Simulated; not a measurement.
# InGaAs$_{2}$: generalised stacking fault

Computed with DFT r2SCAN, scalar-relativistic, plane waves, PAW. The runs took a 500 eV cutoff, a Γ-centred 9×9×2 mesh and Gaussian smearing (0.03 eV). No spin polarisation. Energies are free energies at this smearing, counted from the undisturbed cell; pressure is positive in compression.

Zero of the scan (relaxed at this level; it needn't be the usual structure):

```xyz
12
Lattice="-2.0817 -3.6056 0.0000 2.0817 -3.6056 0.0000 0.0000 0.0000 20.4801" Properties=species:S:1:pos:R:3 pbc="T T T"
In    0.0000    0.0000    8.1480
In    0.0000   -2.4037   14.9747
In    0.0000   -4.8075    1.3213
Ga    0.0000    0.0000   18.3958
Ga    0.0000   -2.4037    4.7424
Ga    0.0000   -4.8075   11.5691
As    0.0000    0.0000   15.9484
As    0.0000   -2.4037    2.2950
As    0.0000   -4.8075    9.1217
As    0.0000    0.0000    5.5050
As    0.0000   -2.4037   12.3317
As    0.0000   -4.8075   19.1584
```

The cut lies on the cell's a–b face, a (0 0 -1) plane (indices in the standard cell, whose axes needn't be the Cartesian ones shown) of area 15.01 Å², between layers 2.64 Å apart. Vector c is tilted by f times 1·a + 1·b (length 7.211 Å) with the atoms' Cartesian places fixed: one unrelaxed fault a cell.

| f | γ (mJ/m²) | shear traction, the slope of γ along the slip (GPa) | gap on the mesh (eV) |
| --- | --- | --- | --- |
| 0.0000 | 0 | 0.0 | 0.12 |
| 0.0833 | 120 | 4.3 | 0.12 |
| 0.1667 | 523 | 8.8 | 0.10 |
| 0.2500 | 1084 | ? | 0.00 |
| 0.3333 | 1370 | 0.0 | 0.00 |
| 0.4167 | 1196 | -4.1 | 0.00 |
| 0.5000 | 1005 | ? | 0.00 |
| 0.6667 | 1049 | 0.0 | 0.00 |
| 0.8333 | 456 | -7.3 | 0.03 |

(1) Give the withheld values.

Results:

(1) shear traction, the slope of γ along the slip (GPa) at f = 0.2500: 8.5; shear traction, the slope of γ along the slip (GPa) at f = 0.5000: -1.8.

Cost: 9 runs of about 14 core-minutes in all, on AMD EPYC 9R45 (Zen 5) (shared hosts).